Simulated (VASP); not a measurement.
# Li2S (Fm-3m) in VASP: notebook

The runs below take Li2S through single point, molecular dynamics, with PBEsol, PBE.

Everything below comes from runs of VASP 6.6.1. Logs are shortened: lines on timing, memory, paths and dates and some standing lists are left out, and cuts for length are marked.

## Step 1: Starting point

The structure is cubic, space group Fm-3m (No. 225). The conventional cell has a = 5.689 Å, b = 5.689 Å, c = 5.689 Å, α = 90.00°, β = 90.00°, γ = 90.00°. Around S (site symmetry m-3m) lie 8 Li at 2.46 Å. Li (site symmetry -43m) has 4 S at 2.46 Å as nearest neighbours.

## Step 2: Single point, PBEsol

The input, INCAR:

```
  PREC = Accurate
  ENCUT = 500
  EDIFF = 1E-6
  ISMEAR = 0
  SIGMA = 0.02
  LREAL = F
  LASPH = T
  NELM = 100
  ALGO = Normal
  ISIF = 2
  LWAVE = F
  LCHARG = F
  GGA = PS
  NBANDS = 11
```

The input, KPOINTS:

```
regular mesh
0
Gamma
  8 8 8
```

The input, POSCAR:

```
Li2S
4.0227
    0.000000000000      0.707112138613      0.707112138613
    0.707112138613      0.000000000000      0.707112138613
    0.707112138613      0.707112138613      0.000000000000
S Li
1 2
Direct
    0.0000000000      0.0000000000      0.0000000000
    0.7500000000      0.7500000000      0.7500000000
    0.2500000000      0.2500000000      0.2500000000
```

Potentials or basis: VASP PAW PBE potentials, release 64 (S, Li).

Started as:

```sh
> cat potpaw_PBE.64/S/POTCAR potpaw_PBE.64/Li/POTCAR > POTCAR
> mpirun -np 1 vasp_std > vasp.out
```

OUTCAR:

```text
PREC = Accurate
   ENCUT = 500
   EDIFF = 1E-6
   ISMEAR = 0
   LREAL = F
   LASPH = T
   NELM = 100
   ISIF = 2
   GGA = PS

 ion  position               nearest neighbor table
   1  0.000  0.000  0.000-   2 2.46   2 2.46   2 2.46   2 2.46   3 2.46   3 2.46   3 2.46   3 2.46

   2  0.750  0.750  0.750-   1 2.46   1 2.46   1 2.46   1 2.46   3 2.84   3 2.84   3 2.84   3 2.84
                             3 2.84   3 2.84
   3  0.250  0.250  0.250-   1 2.46   1 2.46   1 2.46   1 2.46   2 2.84   2 2.84   2 2.84   2 2.84
                             2 2.84   2 2.84

  LATTYP: Found a face centered cubic cell.
 ALAT       =     5.6890000000

  Lattice vectors:

 A1 = (   0.0000000000,   2.8445000000,   2.8445000000)
 A2 = (   2.8445000000,   0.0000000000,   2.8445000000)
 A3 = (   2.8445000000,   2.8445000000,   0.0000000000)

Analysis of symmetry for initial positions (statically):
=====================================================================
 Subroutine PRICEL returns:
 Original cell was already a primitive cell.

 Routine SETGRP: Setting up the symmetry group for a
 face centered cubic supercell.

 Subroutine GETGRP returns: Found 48 space group operations
 (whereof 48 operations were pure point group operations)
 out of a pool of 48 trial point group operations.

The static configuration has the point symmetry O_h .

Analysis of symmetry for dynamics (positions and initial velocities):
=====================================================================
 Subroutine PRICEL returns:
 Original cell was already a primitive cell.

 Routine SETGRP: Setting up the symmetry group for a
 face centered cubic supercell.

 Subroutine GETGRP returns: Found 48 space group operations
 (whereof 48 operations were pure point group operations)
 out of a pool of 48 trial point group operations.

The dynamic configuration has the point symmetry O_h .

 Subroutine INISYM returns: Found 48 space group operations
 (whereof 48 operations are pure point group operations),
 and found     1 'primitive' translations

----------------------------------------------------------------------------------------

                                     Primitive cell

  volume of cell :      46.0307

  direct lattice vectors                    reciprocal lattice vectors
     0.000000000  2.844500000  2.844500000    -0.175777817  0.175777817  0.175777817
     2.844500000  0.000000000  2.844500000     0.175777817 -0.175777817  0.175777817
     2.844500000  2.844500000  0.000000000     0.175777817  0.175777817 -0.175777817

  length of vectors
     4.022730478  4.022730478  4.022730478     0.304456110  0.304456110  0.304456110

  position of ions in fractional coordinates (direct lattice)
     0.000000000  0.000000000  0.000000000
     0.750000000  0.750000000  0.750000000
     0.250000000  0.250000000  0.250000000

  ion indices of the primitive-cell ions
   primitive index   ion index
                 1           1
                 2           2
                 3           3

----------------------------------------------------------------------------------------

 KPOINTS: regular mesh

Automatic generation of k-mesh.
 Grid dimensions read from file:
 generate k-points for:    8    8    8

 Generating k-lattice:

  Cartesian coordinates                     Fractional coordinates (reciprocal lattice)
    -0.021972227  0.021972227  0.021972227     0.125000000  0.000000000  0.000000000
     0.021972227 -0.021972227  0.021972227     0.000000000  0.125000000  0.000000000
     0.021972227  0.021972227 -0.021972227     0.000000000  0.000000000  0.125000000

  Length of vectors
     0.038057014  0.038057014  0.038057014

  Shift w.r.t. Gamma in fractional coordinates (k-lattice)
     0.000000000  0.000000000  0.000000000

 Subroutine IBZKPT returns following result:
 ===========================================

 Found     29 irreducible k-points:

 Following reciprocal coordinates:
            Coordinates               Weight
  0.000000  0.000000  0.000000      1.000000
  0.125000  0.000000  0.000000      8.000000
  0.250000  0.000000  0.000000      8.000000
  0.375000  0.000000  0.000000      8.000000
  0.500000  0.000000  0.000000      4.000000
  0.125000  0.125000  0.000000      6.000000
[... 16 lines left out ...]
  0.500000  0.250000  0.125000     48.000000
 -0.375000  0.250000  0.125000     24.000000
 [... further k-points ...]
   k-points           NKPTS =     29   k-points in BZ     NKDIM =     29   number of bands    NBANDS=     11
   number of dos      NEDOS =    301   number of ions     NIONS =      3
   total plane-waves  NPLWV =  27000
   dimension x,y,z NGX =    30 NGY =   30 NGZ =   30
   dimension x,y,z NGXF=    60 NGYF=   60 NGZF=   60
   ions per type =               1   2
   NGX,Y,Z   is equivalent  to a cutoff of  12.40, 12.40, 12.40 a.u.
   NGXF,Y,Z  is equivalent  to a cutoff of  24.80, 24.80, 24.80 a.u.
 SYSTEM =  unknown system
   PREC   = accura    normal or accurate (medium, high low for compatibility)
   ISTART =      0    job   : 0-new  1-cont  2-samecut
   ICHARG =      2    charge: 1-file 2-atom 10-const
   ISPIN  =      1    spin polarized calculation?
   LNONCOLLINEAR =      F non collinear calculations
   LSORBIT =      F    spin-orbit coupling
   LASPH  =      T    aspherical Exc in radial PAW
   ENCUT  =  500.0 eV  36.75 Ry    6.06 a.u.   7.33  7.33  7.33*2*pi/ulx,y,z
   NELM   =    100;   NELMIN=  2; NELMDL= -5     # of ELM steps
   EDIFF  = 0.1E-05   stopping-criterion for ELM
   LREAL  =      F    real-space projection
   EDIFFG = 0.1E-04   stopping-criterion for IOM
   NSW    =      0    number of steps for IOM
   IBRION =     -1    ionic relax: 0-MD 1-quasi-New 2-CG
   NFREE  =      0    steps in history (QN), initial steepest desc. (CG)
   ISIF   =      2    stress and relaxation
   ISYM   =      2    0-nonsym 1-usesym 2-fastsym
   POTIM  = 0.5000    time-step for ionic-motion
   TEBEG  =    0.0;   TEEND  =   0.0 temperature during run
   PSTRESS=    0.0 pullay stress
   NELECT =       8.0000    total number of electrons
   NUPDOWN=      -1.0000    fix difference up-down
   EMIN   =  10.00;   EMAX   =-10.00  energy-range for DOS
   EFERMI =   0.00;   METHOD = LEGACY
   ISMEAR =     0;   SIGMA  =   0.02  broadening in eV -4-tet -1-fermi 0-gaus
   EFERMI_NEDOS =   21; number of points for ismear=-14 and -15
   IALGO  =     38    algorithm
   IMIX   =      4    mixing-type and parameters
     AMIX     =   0.40;   BMIX     =  1.00
     AMIX_MAG =   1.60;   BMIX_MAG =  1.00
  volume/ion in A,a.u.               =      15.34       103.54
  Fermi-wavevector in a.u.,A,eV,Ry     =   0.913599  1.726452 11.356278  0.834663
  Thomas-Fermi vector in A             =   2.038129
   LORBIT       =      0    0 simple, 1 ext, 2 COOP (PROOUT), +10 PAW based schemes
   GGA     = PS    functional components
   LHFCALC =     F    Hartree Fock is set to
   AEXX    =    0.0000 exact exchange contribution
   IVDW    =     0    specifies the selected vdW correction
   LEPSILON=     F    determine dielectric tensor
   LRPA    =     F    only Hartree local field effects (RPA)
 non-spin polarized calculation
 Gauss-broadening in eV      SIGMA  =   0.02
  energy-cutoff  :      500.00
  volume of cell :       46.03
 maximum number of plane-waves:      1211
 NGX is ok and might be reduce to    30
   NGX = 15   NGY = 15   NGZ = 15

 number of electron       8.0000001 magnetization

 Free energy of the ion-electron system (eV)
  ---------------------------------------------------
  ext. energy  EPLUGINS =         0.00000000
  ---------------------------------------------------
  free energy    TOTEN  =       -12.34724260 eV

  energy without entropy =      -12.34724260  energy(sigma->0) =      -12.34724260

 E-fermi :   1.3284     XC(G=0):  -8.4550

 val. band max:        1.2341085175   @ k =   0.0000   0.0000   0.0000
 cond. band min:       4.4581354443   @ k =   0.5000   0.5000   0.0000
 fundamental gap:      3.2240269267
 Fermi energy:         1.3283996318

 k-point     1 :       0.0000    0.0000    0.0000
  band No.  band energies     occupation
      1      -9.8058      2.00000
      2       1.2341      2.00000
      3       1.2341      2.00000
      4       1.2341      2.00000
      5       5.3671      0.00000
      6       7.3998      0.00000
      7       7.3998      0.00000
      8       7.3998      0.00000
      9      12.3761      0.00000
     10      12.3761      0.00000
     11      13.5523      0.00000

 k-point     2 :       0.1250    0.0000    0.0000
  band No.  band energies     occupation
      1      -9.7467      2.00000
      2       0.6199      2.00000
      3       1.1447      2.00000
      4       1.1447      2.00000
      5       5.8092      0.00000
      6       7.6370      0.00000
      7       7.6370      0.00000
      8       7.7550      0.00000
      9      11.3797      0.00000
     10      11.3797      0.00000
     11      13.6947      0.00000

 k-point     3 :       0.2500    0.0000    0.0000
  band No.  band energies     occupation
      1      -9.5947      2.00000
      2      -0.4932      2.00000
      3       0.9517      2.00000
      4       0.9517      2.00000
      5       6.4962      0.00000
      6       7.9576      0.00000
      7       7.9576      0.00000
      8       8.5846      0.00000
      9      11.0118      0.00000
     10      11.0118      0.00000
     11      14.1366      0.00000
[... 267 lines left out ...]
 k-point    23 :       0.5000    0.2500    0.1250
  band No.  band energies     occupation
      1      -9.3428      2.00000
      2      -1.1620      2.00000
      3      -0.0111      2.00000
      4       0.4632      2.00000
      5       6.8369      0.00000
      6       7.9342      0.00000
      7       9.1847      0.00000
      8       9.6042      0.00000
      9      11.1632      0.00000
     10      13.5778      0.00000
     11      15.0262      0.00000

 k-point    24 :      -0.3750    0.2500    0.1250
  band No.  band energies     occupation
      1      -9.2824      2.00000
      2      -1.3979      2.00000
      3      -0.0314      2.00000
      4       0.3134      2.00000
      5       6.9731      0.00000
      6       7.8008      0.00000
      7       9.5294      0.00000
      8      10.1631      0.00000
      9      11.5366      0.00000
     10      12.8354      0.00000
     11      14.6424      0.00000

 [... further k-points ...]

------------------------ aborting loop because EDIFF is reached ----------------------------------------

  FORCE on cell =-STRESS in cart. coord.  units (eV):
  Direction    XX          YY          ZZ          XY          YZ          ZX
  --------------------------------------------------------------------------------------
  -------------------------------------------------------------------------------------
  Total       -0.1356571     -0.1356571     -0.1356571      0.0000000      0.0000000     -0.0000000
  in kB       -4.7217761     -4.7217761     -4.7217761      0.0000000      0.0000000     -0.0000000
  external PRESSURE =      -4.7217761 kB  Pullay stress =       0.0000000 kB

 VOLUME and BASIS-vectors are now :
 -----------------------------------------------------------------------------
  energy-cutoff  :      500.00
  volume of cell :       46.03
      direct lattice vectors                 reciprocal lattice vectors
     0.000000000  2.844500000  2.844500000    -0.175777817  0.175777817  0.175777817
     2.844500000  0.000000000  2.844500000     0.175777817 -0.175777817  0.175777817
     2.844500000  2.844500000  0.000000000     0.175777817  0.175777817 -0.175777817

 POSITION                                       TOTAL-FORCE (eV/Angst)
 -----------------------------------------------------------------------------------
      0.00000      0.00000      0.00000         0.000000     -0.000000     -0.000000
      4.26675      4.26675      4.26675         0.000000      0.000000     -0.000000
      1.42225      1.42225      1.42225        -0.000000     -0.000000      0.000000
 -----------------------------------------------------------------------------------
    total drift:                                0.000000     -0.000000     -0.000000

  FREE ENERGIE OF THE ION-ELECTRON SYSTEM (eV)
  ---------------------------------------------------
  free  energy   TOTEN  =       -12.3472426040 eV

  energy  without entropy=      -12.3472426040  energy(sigma->0) =      -12.34724260
```

It took 13 s on 1 thread of Intel Xeon Platinum 8259CL at 2.50GHz (Skylake/Cascade Lake), shared host; peak memory 0.16 GiB.

Results:

```yaml
Free_energy: -12.3472 eV
Pressure: -0.5 GPa
Band_gap_on_the_k_mesh: 3.22 eV, indirect (least direct gap 4.13 eV)
```

Levels at points of the mesh, in eV from the valence-band top:
| k point | band 2 | band 3 | band 4 | band 5 | band 6 | band 7 |
| --- | --- | --- | --- | --- | --- | --- |
| (0.00, 0.00, 0.00) | 0.00 | 0.00 | 0.00 | 4.13 | 6.17 | 6.17 |
| (0.50, 0.00, 0.00) | -2.94 | -0.51 | -0.51 | 6.03 | 6.49 | 6.49 |
| (0.50, 0.50, 0.00) | -2.20 | -1.44 | -1.44 | 3.22 | 7.04 | 11.02 |

Caveat: the PAW data sets were made with another functional, which shifts forces and pressure a little. A hybrid or GW would open this gap; PBEsol tends to underestimate it.

## Step 3: Single point, PBEsol

The input, run.py:

```python
from ase.calculators.vasp import Vasp
from ase.dft.bandgap import bandgap
from ase.io import read

atoms = read('Li2S.xyz')
calc = Vasp(
    directory='calc',
    xc='pbesol',
    pp='PBE',
    setups='minimal',
    prec='Accurate',
    encut=500,
    ediff=1e-06,
    ismear=0,
    sigma=0.02,
    lreal=False,
    lasph=True,
    nelm=60,
    algo='Normal',
    isif=2,
    lwave=False,
    lcharg=False,
    kpts=[8, 8, 8],
    gamma=True,
)
atoms.calc = calc

print('energy (eV):', atoms.get_potential_energy())
print('free energy (eV):', atoms.get_potential_energy(force_consistent=True))
print('forces (eV/A):')
print(atoms.get_forces())
print('stress (eV/A^3, Voigt):', atoms.get_stress())
print('Fermi level (eV):', calc.get_fermi_level())
gap, top, bottom = bandgap(calc)
print('band gap (eV):', gap, 'from (spin, k, band)', top, 'to', bottom)
```

The input, Li2S.xyz:

```xyz
3
Lattice="0.0000000000 2.8445000000 2.8445000000 2.8445000000 0.0000000000 2.8445000000 2.8445000000 2.8445000000 0.0000000000" Properties=species:S:1:pos:R:3 pbc="T T T"
S      0.0000000000      0.0000000000      0.0000000000
Li     4.2667500000      4.2667500000      4.2667500000
Li     1.4222500000      1.4222500000      1.4222500000
```

Potentials or basis: VASP PAW PBE potentials, release 64 (S, Li).

Started as:

```sh
> python run.py
```

Run time: 14 s. Hardware: 1 thread of Intel Xeon Platinum 8259CL at 2.50GHz (Skylake/Cascade Lake), shared host; peak memory 0.15 GiB.

Results (log left out):

```yaml
Free_energy: -12.3472 eV
Pressure: -0.5 GPa
Band_gap_on_the_k_mesh: 3.22 eV, indirect (least direct gap 4.13 eV)
```

Levels at points of the mesh, in eV from the valence-band top:
| k point | band 1 | band 2 | band 3 | band 4 | band 5 | band 6 | band 7 | band 8 |
| --- | --- | --- | --- | --- | --- | --- | --- | --- |
| (0.00, 0.00, 0.00) | -11.04 | 0.00 | 0.00 | 0.00 | 4.13 | 6.17 | 6.17 | 6.17 |
| (0.50, 0.00, 0.00) | -10.59 | -2.94 | -0.51 | -0.51 | 6.03 | 6.49 | 6.49 | 8.26 |
| (0.50, 0.50, 0.00) | -10.46 | -2.20 | -1.44 | -1.44 | 3.22 | 7.04 | 11.02 | 11.02 |

Caveat: the PAW data sets were made with another functional, which shifts forces and pressure a little. A k mesh can miss the band edges.

## Step 4: Molecular dynamics, PBE

The input, INCAR:

```
SYSTEM = Li2S
ALGO = Fast ; EDIFF = 1E-5
ENCUT = 400 ; GGA = PE
IBRION = 0 ; ISIF = 2
ISMEAR = -1 ; ISYM = 0
LASPH = .TRUE. ; LCHARG = .FALSE.
LREAL = Auto ; LWAVE = .FALSE.
MDALGO = 2 ; NELM = 100
NELMIN = 4 ; NSW = 50
POTIM = 2 ; PREC = Normal
RANDOM_SEED = 447567 0 0 ; SIGMA = 0.05
SMASS = 1 ; TEBEG = 1500
TEEND = 1500
```

The input, KPOINTS:

```
k-points
0
G
  3 3 3
  0 0 0
```

The input, POSCAR:

```
Li2S
8.0455
    0.000000000000      0.707103349699      0.707103349699
    0.707103349699      0.000000000000      0.707103349699
    0.353551674849      0.353551674849      0.000000000000
S Li
4 8
Direct
    0.0000000000      0.0000000000      0.0000000000
    0.0000000000      0.5000000000      0.0000000000
    0.5000000000      0.0000000000      0.0000000000
    0.5000000000      0.5000000000      0.0000000000
    0.3750000000      0.3750000000      0.7500000000
    0.3750000000      0.8750000000      0.7500000000
    0.8750000000      0.3750000000      0.7500000000
    0.8750000000      0.8750000000      0.7500000000
    0.1250000000      0.1250000000      0.2500000000
    0.1250000000      0.6250000000      0.2500000000
    0.6250000000      0.1250000000      0.2500000000
    0.6250000000      0.6250000000      0.2500000000
```

Started as:

```sh
> cat potpaw_PBE.64/S/POTCAR potpaw_PBE.64/Li/POTCAR > POTCAR
> mpirun -np 1 vasp_std > vasp.out
```

It took 10 min on 1 thread of Intel Xeon Platinum 8259CL at 2.50GHz (Skylake/Cascade Lake), shared host; peak memory 0.23 GiB.

Step by step:
```csv
step,potential energy change (eV),largest force (eV/Å),pressure (GPa),volume (Å³),temperature (K)
1,0.0000,0.0077,0.55,184.12,1500
3,0.1224,0.4901,0.77,184.12,1414
5,0.4747,1.0667,1.44,184.12,1169
7,0.9716,1.7019,2.32,184.12,827
9,1.4550,2.2242,3.16,184.12,498
11,1.7577,2.4726,3.64,184.12,297
13,1.7971,2.6354,3.65,184.12,281
15,1.6132,2.6063,3.24,184.12,430
17,1.3303,2.3790,2.63,184.12,669
19,1.0909,2.0307,2.12,184.12,905
21,0.9989,1.6753,1.91,184.12,1064
23,1.0790,1.9431,2.07,184.12,1119
25,1.2628,2.2626,2.48,184.12,1110
27,1.4377,2.3244,2.94,184.12,1110
29,1.5489,2.6008,3.31,184.12,1163
31,1.6253,2.6760,3.62,184.12,1255
33,1.7085,2.5314,3.90,184.12,1359
35,1.8038,2.2120,4.12,184.12,1470
37,1.8935,1.9923,4.22,184.12,1600
39,2.0051,2.3903,4.25,184.12,1728
41,2.2219,2.7879,4.34,184.12,1790
43,2.5703,3.4011,4.58,184.12,1757
45,2.9385,3.6067,4.82,184.12,1696
47,3.1954,3.5047,4.91,184.12,1704
49,3.3751,3.3402,4.91,184.12,1764
50,3.4841,3.2834,4.98,184.12,1780
```

Caveat: the k mesh is coarse (spacing up to 0.64 Å⁻¹), so the values aren't converged.

(Continued in part 2 of 2.)
